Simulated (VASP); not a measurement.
P2W under changes of volume

One of the cells (14.893 Å³/atom); the others are scaled copies at fixed shape and fractional positions:

```
W P
1.0
     4.27815   -1.59449    0.00000
     4.27815    1.59449    0.00000
    -3.68559    0.00000    6.54968
W P
2 4
Direct
  0.15820 0.15820 0.70650
  0.84180 0.84180 0.29350
  0.40120 0.40120 0.60320
  0.59880 0.59880 0.39680
  0.86200 0.86200 0.97590
  0.13800 0.13800 0.02410
```

| Property | Result |
| --- | --- |
| Program | VASP 6.6.1 |
| Functional | PBEsol |
| Potentials or basis | VASP PAW PBE potentials, release 64 (W_sv, P) |
| Cutoff | 520 eV |
| k mesh | 9 × 9 × 4 |
| Occupations | fermi-dirac, width 0.05 eV |
| Spin | no spin polarisation |

```tsv
volume (Å³/atom)	energy over the lowest point (meV/atom)	pressure (GPa)	largest force (eV/Å)
13.725	26.52	12.6	0.454
14.017	8.53	7.1	0.325
14.309	0.00	2.2	0.219
14.893	?	?	?
15.185	21.81	-9.6	0.247
15.477	42.25	-12.8	0.329
```

Q: What does the run at 14.893 Å³/atom give?

A: Energy over the lowest point 7.47 meV/atom; pressure -6.1 GPa; largest force 0.179 eV/Å.

Worked out: A Birch-Murnaghan fit of order 3 (a polynomial in V^(-2/3)) to the other rows has its minimum at 14.46 Å³/atom with B0 = V·E''(V) = 218 GPa and B' = 4.4 at fixed shape and positions, which overstates the stiffness. It gives 7.47 meV/atom at 14.893 Å³/atom, against the run's 7.47, and -dE/dV = -6.1 GPa, against -6.1.

Energies are extrapolated to zero smearing.

Caveats: the PAW data sets were made with another functional, which shifts forces and pressure a little.

Cost: 6 timed runs behind this (PBEsol equation of state; inputs of 6 atoms) took 98 s to 2.4 min of wall time each (median 1.8 min), on 2 MPI ranks of Intel Xeon 6975P-C (Granite Rapids). Launch command: `mpirun -np 2 vasp_std > vasp.out`. The hosts were shared with other jobs.
